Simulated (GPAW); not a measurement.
NiS:

```xyz
4
Lattice="3.4250 0.0000 0.0000 -1.7125 2.9661 0.0000 0.0000 0.0000 5.3400" Properties=species:S:1:pos:R:3 pbc="T T T"
Ni    0.0000    0.0000    2.6700
Ni    0.0000    0.0000    0.0000
S     1.7125    0.9887    4.0050
S     0.0000    1.9774    1.3350
```

Base run:

```yaml
Program: GPAW 26.7.0
Functional: PBEsol
Potentials_or_basis: PAW data sets generated in the run's folder for this functional
Cutoff: 600 eV
Basis: pw
k_mesh: 6 × 6 × 4
Occupations: fermi-dirac, width 0.05 eV
Spin: collinear spin, ferromagnetic start
Starting_moments: "[1.0, 1.0, 0.0, 0.0] μB"
```

Its results: pressure -7.3 GPa; net moment 0.00 μB per cell.

**Question.** The run is repeated on the same cell with these changes: functional from PBEsol to LDA; potentials or basis from PAW data sets generated in the run's folder for this functional to the program's PAW data sets (release 1.2.1) made for this functional. What comes out?

**Answer.** Pressure -11.7 GPa; net moment 0.00 μB per cell.

Caveats: the stock nickel data set gives pressures a few GPa off other programs; the run has no moments, though such compounds are often magnetic; a magnetic state may lie lower.

Not every run made on this cell is shown here.

Wall-clock times with 4 atoms in the input: PBEsol band structure, 2.8 min on one thread of Arm Neoverse V2; LDA band structure, 3.1 min on one thread of Arm Neoverse V1. The times give a sense of scale, and aren't a controlled comparison. The hosts were shared with other jobs, which can slow a run.
